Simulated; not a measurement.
Structures of LiAg: which is lowest?

Plane-wave DFT with scalar-relativistic PAW potentials, cutoff 420 eV, Γ-centred meshes chosen by cell and gap, Gaussian smearing with energies taken to zero width. Every cell was relaxed (cell and atoms) in a run of its own, within the symmetry of its start. Functional: PBE.

Relaxed structures (starts from databases or built by putting these elements on another compound's sites):
A. Pm-3m, 2 atoms in the computed cell, a = 3.180 Å; sites (symmetry × multiplicity) Li m-3m × 1, Ag m-3m × 1; start: database
B. I4_1/amd, 4 atoms in the computed cell, a = 4.708 Å, c = 6.114 Å; sites (symmetry × multiplicity) Li -4m2 × 4, Ag -4m2 × 4; start: database

Q: Rank them by energy. Could pressure change the order?

A:
```tsv
structure	group	E − E(lowest) (meV/atom)	V (Å³/atom)	gap on mesh (eV)
A	Pm-3m	0.0	16.07	0.00
B	I4_1/amd	21.8	16.94	0.00
```

A is lowest, 22 meV/atom under B. The lowest is also the densest of these, so pressure wouldn't bring one of the others in at first order. Other structures may lie lower than all of these, and vibrations aren't counted.

Timing: of two timed runs behind this (PBE cell relaxation; inputs of 2 to 4 atoms), the shorter took 11 s of wall time and the longer 21 s, on 1 to 2 threads of Arm Neoverse V1 (where recorded). Some hosts were shared, so the times are rough. The program was a development build.
